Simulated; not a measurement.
Density of states of NiAgO2 (R-3m, a = 2.961 Å, b = 2.961 Å, c = 18.489 Å, α = 90.00°, β = 90.00°, γ = 120.00°), in states per eV and primitive cell, averaged over bins of 0.4 eV. Theory: DFT PBE, scalar-relativistic, plane waves, PAW.

Settings: cutoff 420 eV, Γ-centred mesh 18×18×18 on the computed 4-atom cell, Gaussian smearing of 0.10 eV; collinear spin from starting moments 0.81 0 0 0 μB.

The cell is relaxed at this level. The states (both spins) are summed by tetrahedra on a 27×27×27 mesh at the self-consistent density. Energies are bin centres; the table starts no lower than −8 eV and ends at 6 eV, or lower where the solved bands end.

It is a metal at this level.

```
E − E_F (eV) total O 2p up Ni 3d up Ni 3d down O 2p down Ag 4d up Ag 4d down Ag 5s down Ag 5s up
       -7.55   0.31     0.14      0.03        0.01       0.05      0.03        0.01        0.01      0.01
       -7.15   2.07     0.76      0.15        0.10       0.54      0.19        0.14        0.02      0.03
       -6.75   3.30     1.06      0.21        0.17       1.07      0.27        0.30        0.04      0.04
       -6.35   2.99     1.05      0.32        0.16       0.89      0.21        0.23        0.01      0.01
       -5.95   2.67     0.82      0.40        0.18       0.76      0.21        0.16        0.02      0.02
       -5.55   4.98     1.38      0.83        0.24       0.95      0.68        0.63        0.08      0.08
       -5.15   6.35     0.75      0.27        0.58       1.35      1.38        1.62        0.16      0.15
       -4.75   4.10     0.76      0.28        0.24       0.74      1.01        0.94        0.02      0.03
       -4.35   5.81     0.82      0.28        0.34       1.11      1.51        1.59        0.04      0.04
       -3.95   4.38     0.54      0.20        0.20       0.69      1.37        1.24        0.04      0.04
       -3.55   5.91     0.53      0.32        0.24       0.64      2.13        1.88        0.05      0.05
       -3.15   6.25     0.82      0.41        0.33       0.95      1.71        1.88        0.04      0.04
       -2.75   2.48     0.38      0.31        0.20       0.61      0.36        0.50        0.04      0.04
       -2.35   2.65     0.24      1.18        0.26       0.27      0.31        0.26        0.05      0.03
       -1.95   4.87     0.53      2.86        0.62       0.21      0.19        0.29        0.03      0.05
       -1.55   6.64     0.71      1.69        3.24       0.44      0.23        0.12        0.05      0.07
       -1.15   3.86     0.22      0.33        2.04       0.64      0.19        0.24        0.09      0.03
       -0.75   0.83     0.12      0.19        0.23       0.11      0.02        0.08        0.01      0.03
       -0.35   1.30     0.51      0.61        0.00       0.00      0.05        0.00        0.00      0.05
        0.05   2.13     0.85      0.78        0.17       0.04      0.10        0.01        0.03      0.04
        0.45   2.27     0.76      0.60        0.49       0.21      0.03        0.03        0.07      0.00
        0.85   2.08     0.01      0.00        1.18       0.68      0.00        0.05        0.05      0.00
        1.25   1.82     0.02      0.00        0.91       0.74      0.02        0.03        0.03      0.02
        1.65   0.44     0.08      0.01        0.05       0.08      0.04        0.02        0.04      0.08
        2.05   1.00     0.19      0.02        0.04       0.14      0.08        0.05        0.13      0.21
        2.45   1.68     0.20      0.03        0.07       0.25      0.07        0.08        0.25      0.27
        2.85   0.82     0.04      0.01        0.03       0.11      0.01        0.03        0.15      0.08
        3.25   0.36     0.01      0.00        0.01       0.02      0.01        0.01        0.05      0.04
        3.65   0.24     0.01      0.00        0.00       0.01      0.00        0.00        0.02      0.02
        4.05   0.16     0.00      0.00        0.00       0.00      0.00        0.00        0.01      0.01
        4.45   0.13     0.00      0.00        0.00       0.00      0.00        0.00        0.01      0.01
        4.85   0.13     0.00      0.00        0.00       0.00      0.00        0.00        0.00      0.00
        5.25   0.13     0.00      0.00        0.00       0.00      0.00        0.00        0.00      0.00
        5.65   0.16     0.01      0.00        0.00       0.01      0.00        0.00        0.00      0.00
```

The columns after the total are the main Löwdin projections on the occupied valence shells of the potentials; 4 others are left out. The rest of the total lies in those, in shells that are empty in the free atom, which aren't projected, and between the atoms.

The cell holds one magnetic atom, so it can only be ferromagnetic; an antiferromagnetic order may lie lower.

Only this magnetic start was tried.

Cost: 1 run of about 4.2 core-minutes, on Intel Xeon Platinum 8375C (Ice Lake) (shared hosts).